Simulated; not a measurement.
# TiAl2O5: the cost of one run

Program: an electronic-structure code. Level of theory: DFT, PBE, plane-wave PAW, default files, scalar-relativistic, as far as a step names no other. These are calculated values, not measurements.

### Step 1. The structure to begin with

It takes space group Cmcm (No. 63, orthorhombic). The conventional cell has a = 3.592 Å, b = 9.343 Å, c = 9.666 Å, α = 90.00°, β = 90.00°, γ = 90.00°. Ti (site symmetry m2m) has 6 O at 1.84 to 2.14 Å as nearest neighbours. Al (site symmetry m) has 6 O at 1.83 to 2.07 Å as nearest neighbours. O (site symmetry m) is surrounded by 3 Al at 1.85 to 1.99 Å and 1 Ti at 2.14 Å. O (site symmetry m) has 2 Al at 1.83 to 1.89 Å and 1 Ti at 1.84 Å as nearest neighbours. O (site symmetry m2m) is surrounded by 2 Ti at 1.95 Å and 2 Al at 2.07 Å.

As a file:

```cif
data_structure
_symmetry_space_group_name_H-M 'P 1'
_symmetry_Int_Tables_number 1
_cell_length_a 5.0051
_cell_length_b 5.0051
_cell_length_c 9.6664
_cell_angle_alpha 90.000
_cell_angle_beta 90.000
_cell_angle_gamma 137.938
_cell_volume 162.23
loop_
_atom_site_label
_atom_site_type_symbol
_atom_site_fract_x
_atom_site_fract_y
_atom_site_fract_z
_atom_site_occupancy
Ti1 Ti 0.31546 0.68454 0.25000 1
Ti2 Ti 0.68454 0.31546 0.75000 1
Al1 Al 0.35944 0.64056 0.94419 1
Al2 Al 0.64056 0.35944 0.05581 1
Al3 Al 0.35944 0.64056 0.55581 1
Al4 Al 0.64056 0.35944 0.44419 1
O1 O 0.18750 0.81250 0.06626 1
O2 O 0.81250 0.18750 0.93374 1
O3 O 0.81250 0.18750 0.56626 1
O4 O 0.18750 0.81250 0.43374 1
O5 O 0.45563 0.54437 0.11671 1
O6 O 0.54437 0.45563 0.88329 1
O7 O 0.73477 0.26523 0.25000 1
O8 O 0.26523 0.73477 0.75000 1
O9 O 0.45563 0.54437 0.38329 1
O10 O 0.54437 0.45563 0.61671 1
```

### Step 2. First run, atoms as given

input.yaml

```yaml
crystal:
  lattice:
    - [1.796194325, -4.671664295, 0.0]
    - [1.796194325, 4.671664295, 0.0]
    - [0.0, 0.0, 9.666436]
  atoms:
    - { symbol: Ti, position: [0.31546259, 0.68453741, 0.25] }
    - { symbol: Ti, position: [0.68453741, 0.31546259, 0.75] }
    - { symbol: Al, position: [0.35944055, 0.64055945, 0.94419466] }
    - { symbol: Al, position: [0.64055945, 0.35944055, 0.05580534] }
    - { symbol: Al, position: [0.35944055, 0.64055945, 0.55580534] }
    - { symbol: Al, position: [0.64055945, 0.35944055, 0.44419466] }
    - { symbol: O, position: [0.18749833, 0.81250167, 0.06625613] }
    - { symbol: O, position: [0.81250167, 0.18749833, 0.93374387] }
    - { symbol: O, position: [0.81250167, 0.18749833, 0.56625613] }
    - { symbol: O, position: [0.18749833, 0.81250167, 0.43374387] }
    - { symbol: O, position: [0.45563447, 0.54436553, 0.11670872] }
    - { symbol: O, position: [0.54436553, 0.45563447, 0.88329128] }
    - { symbol: O, position: [0.73477262, 0.26522738, 0.25] }
    - { symbol: O, position: [0.26522738, 0.73477262, 0.75] }
    - { symbol: O, position: [0.45563447, 0.54436553, 0.38329128] }
    - { symbol: O, position: [0.54436553, 0.45563447, 0.61670872] }
kpoints:
  mp_grid: { grid: [6, 6, 2] }
scf:
  occupations: { method: fermi_dirac, width: 0.02 }
hamiltonian:
  xc: pbe
  pseudopotentials: { kind: paw }
output:
  forces: true
  stress: true
  populations: true
  efg:
    quadrupole_moments_barn: { Ti: 0.247, Al: 0.1466, O: -0.02558 }
    contact_densities: true
  write_density: true
  write_potential: true
  elf: true
  volumetric_format: npy
```

Started as:

```console
$ dft run input.yaml --threads 1 --pin off --max-ram 2560MiB --backend cpu --events-out ev --progress --plain --runs-dir out
```

**Question.** How long does this run take on 1 thread of AMD EPYC 7R43 (Zen 3), shared host, and how much memory does it need?

About 22 s, with a peak of 0.65 GiB.
